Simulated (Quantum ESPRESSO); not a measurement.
Set up this calculation in Quantum ESPRESSO 7.5, as the native input.

```
Task                : single point
Functional          : PBE
Potentials or basis : SSSP 1.3 efficiency PBE
Cutoff              : 748 eV
Density cutoff      : 5987 eV
k mesh              : 6 × 6 × 6
Occupations         : fermi-dirac, width 0.05 eV
Spin                : collinear spin, ferromagnetic start
Starting moments    : [4.5, 4.5, 0.0, 0.0, 0.0, 0.0] μB
Mixing beta         : 0.3
Most SCF iterations : 120
SCF threshold       : 1.2e-09 Ry
```

Crystal: NdSi2.

```xyz
6
Lattice="0.0000 3.8651 3.8651 3.8651 0.0000 3.8651 3.8651 3.8651 0.0000" Properties=species:S:1:pos:R:3 pbc="T T T"
Nd    1.9326    1.9326    1.9326
Nd    0.0000    0.0000    0.0000
Si    2.8989    2.8989    4.8314
Si    2.8989    4.8314    2.8989
Si    4.8314    2.8989    2.8989
Si    4.8314    4.8314    4.8314
```

The cell comes from a database or a generator and needn't be the stable form of this composition.

The input as run:

pw.in

```
&CONTROL
  calculation = 'scf'
  prefix = 'pwscf'
  outdir = './tmp'
  pseudo_dir = './pseudo'
  tprnfor = .true.
  tstress = .true.
  disk_io = 'nowf'
/
&SYSTEM
  ibrav = 0
  nat = 6
  ntyp = 2
  ecutwfc = 55
  ecutrho = 440
  nbnd = 34
  occupations = 'smearing'
  smearing = 'fd'
  degauss = 0.00367493
  nspin = 2
  starting_magnetization(1) = 0.3214
  starting_magnetization(2) = 0
/
&ELECTRONS
  conv_thr = 1.2d-09
  electron_maxstep = 120
  mixing_beta = 0.3
/
ATOMIC_SPECIES
Nd   144.2420 Nd.paw.z_14.atompaw.wentzcovitch.v1.2.upf
Si    28.0850 Si.pbe-n-rrkjus_psl.1.0.0.UPF
CELL_PARAMETERS angstrom
   0.0000000000    3.8651490000    3.8651490000
   3.8651490000    0.0000000000    3.8651490000
   3.8651490000    3.8651490000    0.0000000000
ATOMIC_POSITIONS crystal
Nd     0.2500000000    0.2500000000    0.2500000000
Nd     0.0000000000    0.0000000000    0.0000000000
Si     0.6250000000    0.6250000000    0.1250000000
Si     0.6250000000    0.1250000000    0.6250000000
Si     0.1250000000    0.6250000000    0.6250000000
Si     0.6250000000    0.6250000000    0.6250000000
K_POINTS automatic
6 6 6 0 0 0
```

Potentials or basis: SSSP 1.3 efficiency PBE.

Command:

```console
$ OMP_NUM_THREADS=1 pw.x -in pw.in > pw.out
```

Results of the run:

```
Pressure                                              : -4.5 GPa
Band gap on the k mesh                                : none (metal or under the smearing width)
Net moment                                            : 6.97 μB per cell
Absolute moment                                       : 7.48 μB per cell
Site moments                                          : Nd +3.38; Si -0.05 μB
Valence electrons inside the program's atomic spheres : Nd 11.94; Si 2.50
```

Caveat: the magnetic or orbital state may not be the lowest; spin-orbit coupling is left out, which moves the levels of the heavy elements; without U or exact exchange the f levels are misplaced, which can close gaps and shift moments and volumes.

Wall time 11 min on 1 thread of Arm Neoverse V2, with other jobs on the host, peak memory 1.3 GiB.
